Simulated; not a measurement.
A crystal relaxed with r2SCAN in a PAW code has space group P4/nmm:1 (No. 129) and a = 4.400 Å, c = 7.238 Å.

```csv
atom,site,x,y,z
Ba,2c,0.0000,0.5000,0.2075
H,2a,0.0000,0.0000,0.0000
Xx,2c,0.0000,0.5000,0.6540
```

With r2SCAN the gap is 3.79 eV and direct, at Z. The HSE06 gap is direct at Z: 4.52 eV. Meshes: r2SCAN 6×6×4, HSE06 4×4×2. r2SCAN's ε∞ is 3.4 along all three axes, to this precision.

Problem. Which element is Xx?
A. Cl
B. F
C. Br
D. I

Solution. A. Xx is Cl: a 6-atom cell of BaHCl started from a crystallographic database with hydrogen sites as listed. Ba is surrounded by 4 H at 2.66 Å and 5 Cl at 3.23–3.27 Å; H is surrounded by 4 Ba at 2.66 Å and 4 Cl at 3.33 Å; Cl is surrounded by 5 Ba at 3.23–3.27 Å and 4 H at 3.33 Å.

No spin polarisation and no zero-point or thermal motion.

The runs are scalar-relativistic, without spin-orbit coupling.

The meshes of the hybrids are coarse, so their gaps aren't converged to the digits shown.

For a response run the program warns that the ground state's bands aren't all converged, so ε∞ carries an extra error.

Timing: 8 timed runs behind this (inputs of 6 atoms) needed 2.6 to 55 s of wall time each (median 15 s), on 2 threads of AMD EPYC 7R13 (Zen 3), plus one NVIDIA H100 GPU for 3 of the runs. The hosts were shared, and the program was a development build.
